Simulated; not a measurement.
**GaSe under changes of volume**

One of the cells (26.845 Å³/atom); the others are scaled copies at fixed shape and fractional positions:

```xyz
4
Lattice="1.8871 1.0895 8.7047 -1.8871 1.0895 8.7047 0.0000 -2.1790 8.7047" Properties=species:S:1:pos:R:3 pbc="T T T"
Se    0.0000    0.0000   15.0411
Se    0.0000    0.0000   19.7859
Ga    0.0000    0.0000   24.9008
Ga    0.0000    0.0000    1.2225
```

Measurements of this composition are mostly on another form, of space group No. 187.

* Program: an electronic-structure code
* Functional: PBEsol
* Potentials or basis: built-in PAW
* Cutoff: 420 eV (not typed: the program's choice for these potentials)
* k mesh: 8 × 8 × 8
* Occupations: fermi-dirac, width 0.05 eV
* Spin: no spin polarisation

```csv
volume (Å³/atom),energy over the lowest point (meV/atom),pressure (GPa),gap on the mesh (eV),largest force (eV/Å)
25.235,?,?,?,?
25.772,3.80,1.8,1.43,0.387
26.308,0.00,0.5,1.34,0.213
26.845,0.05,-0.5,1.26,0.052
27.382,3.54,-1.5,1.18,0.105
27.919,10.11,-2.4,1.10,0.244
28.456,19.43,-3.2,1.03,0.372
```

Q: What does the run at 25.235 Å³/atom give?

A: Energy over the lowest point 11.90 meV/atom; pressure 3.1 GPa; gap on the mesh 1.53 eV; largest force 0.575 eV/Å.

Worked out: A Birch-Murnaghan fit of order 3 (a polynomial in V^(-2/3)) to the other rows has its minimum at 26.57 Å³/atom with B0 = V·E''(V) = 54 GPa and B' = 4.6 at fixed shape and positions, which overstates the stiffness. It gives 11.92 meV/atom at 25.235 Å³/atom, against the run's 11.90, and -dE/dV = 3.1 GPa, against 3.1. A straight line through the other rows of the gap, of slope -4.04 eV per unit of ln V (its deformation potential), extrapolates to 1.51 eV, against the run's 1.53.

Energies are extrapolated to zero smearing.

Caveats: the PAW data sets come from PBE, with cores solved anew for the run's functional, which leaves a small shift of forces and pressure.

A mesh can miss the band edges. Spin-orbit coupling on Ga, Se is left out.

Run times: 7 timed runs behind this (PBEsol single point; inputs of 4 atoms) took 12 to 25 s of wall time each (median 17 s), on one thread of Intel Xeon at 2.3 GHz. Launch command: `dft run input.yaml --threads 1 --pin off --max-ram 3584MiB --backend cpu --events-out ev --progress --plain --runs-dir out`. The hosts were shared, and the program was a development build.
